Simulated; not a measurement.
# Moving the starting magnetic order in PtNi3

```yaml
crystal:
  lattice:
    - [3.62457, 0.00000, 0.00000]
    - [0.00000, 3.62457, 0.00000]
    - [0.00000, 0.00000, 3.62457]
  atoms:
    - { symbol: Pt, position: [0.00000, 0.00000, 0.00000] }
    - { symbol: Ni, position: [0.50000, 0.50000, 0.00000] }
    - { symbol: Ni, position: [0.00000, 0.50000, 0.50000] }
    - { symbol: Ni, position: [0.50000, 0.00000, 0.50000] }
```

The cell comes from a database or a generator and needn't be the stable form of this composition.

Kept alike: task single point; functional PBEsol; k mesh 7 × 7 × 7; occupations fermi-dirac, width 0.05 eV. Program: an electronic-structure code, all-electron LAPW, scalar-relativistic, cutoff 285 eV. The mesh is that of the run's cell of 4 atoms. No spin-orbit coupling.

```csv
starting magnetic order,largest site moment (μB),moment of the cell (μB),free energy over the lowest row (meV/atom)
afm,0.62,2.08,0.00
ferri,0.62,2.08,0.00
fm,0.62,2.08,0.00
off,0.00,0.00,21.43
```

For a metal such a mesh leaves the last digits unconverged. The runs hold the magnetic state that their start led to, which needn't be the lowest. The row without spin has no moments by construction. Site moments count inside each atom's sphere or projector.

Question: What does the starting magnetic order change here?

Answer: The largest site moment runs from 0.00 (off) to 0.62 μB (afm; ferri; fm). The moment of the cell runs from 0.00 (off) to 2.08 μB (afm; ferri; fm). The free energy is lowest at afm; ferri; fm, and 21.43 meV an atom higher at off. Starts that end at one energy have found one state: afm; ferri; fm.

Timing: 4 timed runs behind this (PBEsol single point; inputs of 4 atoms) took 7.5 to 37 s of wall time each, on 4 threads of Arm Neoverse V1. Launch command: `dft run input.yaml --threads 4 --pin off --max-ram 12288MiB --backend cpu --events-out ev --progress --plain --runs-dir out`. The hosts were shared with other jobs. The program was a development build.
